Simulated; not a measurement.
A plane-wave DFT run (scalar-relativistic PAW potentials unless the input names others): input and command.

```yaml
crystal:
  lattice:
    - [1.7117341987, -2.4307746792, 0.0]
    - [1.7117341987, 2.4307746792, 0.0]
    - [0.0, 0.0, 4.8562385282]
  atoms:
    - { symbol: Zr, position: [0.5, 0.5, 0.5] }
    - { symbol: Nb, position: [0.0, 0.0, 0.0] }
kpoints:
  mp_grid: { grid: [20, 20, 12] }
hamiltonian:
  xc: lda
scf:
  occupations: { method: gaussian, width: 0.1 }
output:
  forces: true
  eigenvalues: true
  stress: true
```

```bash
dft run input.yaml --threads 1 --pin off --max-ram 2560MiB --backend cpu --events-out ev --progress --plain --runs-dir out
```

Abridged log:
```
Basis set: ecut = 420 eV, 773 PW (Γ)
Bands: 17, of which v1, the nominal top of the filled ones, is band 13 counted from 1 (12 counted from 0)
Symmetry: 8 space group operations
k-points: 777 of 4800
SCF iter   1: F=—  HF=-8519.804223 eV  |F-HF|=—  |Δ(HF+E_count)|=         —  Δρ=6.80e-3  dr2=3.41e-2  ethr=1.77e-3  ⟨swp⟩=5.0  Hψ=55881  notcnv=0
SCF iter   2: F=—  HF=-8519.803710 eV  |F-HF|=—  |Δ(HF+E_count)|=   5.13e-4  Δρ=4.75e-3  dr2=2.31e-2  ethr=1.36e-4  ⟨swp⟩=1.0  Hψ=19425  notcnv=0  defer=1
SCF iter   3: F=—  HF=-8519.801744 eV  |F-HF|=—  |Δ(HF+E_count)|=   1.97e-3  Δρ=1.10e-3  dr2=2.42e-4  ethr=9.22e-5  ⟨swp⟩=1.3  Hψ=13321  notcnv=0  defer=1
SCF iter   4: F=—  HF=-8519.801699 eV  |F-HF|=—  |Δ(HF+E_count)|=   4.42e-5  Δρ=3.11e-4  dr2=3.94e-5  ethr=9.69e-7  ⟨swp⟩=2.0  Hψ=22824  notcnv=0  defer=1
SCF iter   5: F=—  HF=-8519.801688 eV  |F-HF|=—  |Δ(HF+E_count)|=   1.18e-5  Δρ=7.92e-5  dr2=7.67e-6  ethr=1.58e-7  ⟨swp⟩=2.0  Hψ=21090  notcnv=0  defer=1
SCF iter   6: F=—  HF=-8519.801687 eV  |F-HF|=—  |Δ(HF+E_count)|=   6.88e-7  Δρ=2.01e-5  dr2=4.61e-7  ethr=3.07e-8  ⟨swp⟩=1.3  Hψ=13341  notcnv=0  defer=1
SCF iter   7: F=-8519.801687 eV  HF=-8519.801687 eV  |F-HF|=2.37e-9  |Δ(HF+E_count)|=   5.14e-8  Δρ=3.78e-6  dr2=5.03e-9  ethr=4.00e-10  ⟨swp⟩=4.3  Hψ=39291  notcnv=0
the search or the solves at the SCF's close seem to have found levels that the self-consistency loop had missed (the run counts 2). By its estimate they hold under 1e-12 electrons; where the run keeps them, the occupations were computed again with them
SCF 1 converged in 7 iterations: F = -8519.801687 eV  dr2 = 5.03e-9
SCF converged after 7 iterations
Free energy (F): -8519.801687 eV
Harris-Foulkes:  -8519.801687 eV  (|F-HF|=2.37e-9)
Internal energy: -8519.782884 eV  (E = F + TS)
E sigma→0 (E₀):  -8519.792285 eV
Entropy (-TS):   -0.018803 eV (-9.402 meV/atom)
Fermi energy:    15.569148 eV
--- Forces (eV/Å), atoms counted from 1 ---
  atom   1  Zr     0.00000000     0.00000000     0.00000000
  atom   2  Nb     0.00000000     0.00000000     0.00000000
--- Stress (GPa, compression-positive) ---
       -8.320508       0.000000       0.000000
        0.000000      -8.233271       0.000000
        0.000000       0.000000      -8.256174
  P = ⅓ Tr σ = -8.2700 GPa (-82.700 kbar)
```

Apart from outputs, empty bands and the relaxation, which only the reference makes, the input differs from a reference run on usual settings in hamiltonian.xc: "pbe" → "lda"; basis.ecutwfc: 420 → not typed. The reference, at the same geometry, ended its own course with pressure 0.00 GPa, largest force 0.000 eV/Å, no gap on the mesh. This run converged in 7 SCF iterations with a total energy on another zero, pressure -8.27 GPa, largest force 0.000 eV/Å, no gap on the mesh.

The run took 24 s on 1 thread of Arm Neoverse V2, with other jobs on the host, peak memory 0.68 GiB.